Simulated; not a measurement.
Single run: HoTe

Launch command:

```bash
dft run input.yaml --threads 1 --pin off --max-ram 2560MiB --backend cpu --events-out ev --progress --plain --runs-dir out
```

The input file (plane waves):

```yaml
crystal:
  lattice:
    - [3.04219707, 6.08439413, 3.04219707]
    - [3.04219707, 0.0, 3.04219707]
    - [-3.04219707, 0.0, 3.04219707]
  atoms:
    - { symbol: Ho, position: [0.0, 0.0, 0.0], spin: 3.4 }
    - { symbol: Ho, position: [0.5, 0.0, 0.5], spin: -3.4 }
    - { symbol: Te, position: [0.0, 0.5, 0.5] }
    - { symbol: Te, position: [0.5, 0.5, 0.0] }
kpoints:
  mp_grid: { grid: [5, 5, 5], shift: [0, 0, 0] }
magnetization:
  spin_polarized: true
scf:
  occupations: { method: fermi_dirac }
  NELM: 0.3
  max_iter: 75
hamiltonian:
  pseudopotentials: { kind: paw }
  xc: pbe
basis:
  ecutwfc: 420
output:
  forces: true
  stress: true
  eigenvalues: true
```

Origin of the cell: a database entry, scaled a little.

Output:

```
Error: YAML parse error: error: line 17 column 3: unknown field `NELM`, expected one of max_iter, algorithm, n_extra_bands, self_checks, convergence, lower_state_search, omitted_lower_state_checks, lower_solution_reach, mixing, occupations, eigensolver, initial_density, exx
  --> <input>:17:3
   |
15 | scf:
16 |   occupations: { method: fermi_dirac }
17 |   NELM: 0.3
   |   ^ unknown field `NELM`, expected one of max_iter, algorithm, n_extra_bands, self_checks, convergence, lower_state_search, omitted_lower_state_checks, lower_solution_reach, mixing, occupations, eigensolver, initial_density, exx
18 |   max_iter: 75
19 | hamiltonian:
   |
```

Task: What is wrong with this input?

Result: It holds a keyword of another program: `scf.NELM` typed as 0.3. The input was rejected before any iteration.

The run behind this (4 atoms in its input) lasted 0.01 s of wall time on one thread of Arm Neoverse V2. The host was shared, and the program was a development build.
